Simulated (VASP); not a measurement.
A run of VASP 6.6.1:

INCAR

```
SYSTEM = Si2N3
PREC = Accurate
ENCUT = 520
EDIFF = 1E-7
ISMEAR = 0
SIGMA = 0.02
LREAL = .FALSE.
LASPH = .TRUE.
NELM = 60
ALGO = Normal
ISIF = 2
LWAVE = .FALSE.
LCHARG = .FALSE.
GGA = PE
LOPTICS = .TRUE.
NBANDS = 47
NEDOS = 1000
CSHIFT = 0.1
```

KPOINTS

```
Automatic mesh
0
G
  5 5 5
  0 0 0
```

File POSCAR:

```
Si2N3
1.0
    4.6194980000     -2.7666430000      0.0000000000
    4.6194980000      2.7666430000      0.0000000000
    0.0000000000      0.0000000000      4.9468120000
Si N
4 6
Direct
    0.3298513600      0.0239555500      0.5071281500
    0.9752753600      0.6693795500      0.5071281500
    0.6683733600      0.9762815500      0.0071281500
    0.0229493600      0.3308575500      0.0071281500
    0.3415383600      0.1039345500      0.1671881500
    0.8952963600      0.6576925500      0.1671881500
    0.6566863600      0.8963025500      0.6671881500
    0.1029283600      0.3425445500      0.6671881500
    0.7763963600      0.2228345500      0.0253631500
    0.2307047800      0.7762170700      0.5173716700
```

Potentials or basis: VASP PAW PBE potentials, release 64 (Si, N).

The run is started by

```sh
$ cat potpaw_PBE.64/Si/POTCAR potpaw_PBE.64/N/POTCAR > POTCAR
$ mpirun -np 1 vasp_std > vasp.out
```

Hardware: 1 thread of Intel(R) Xeon(R) Platinum 8488C (Sapphire Rapids) (shared host).

Problem. How long does it take, and how much memory?

Solution. Wall time 6.9 min on 1 thread of Intel(R) Xeon(R) Platinum 8488C (Sapphire Rapids), on a shared host, peak memory 0.74 GiB. Counts: scf iterations 20, k points 63.
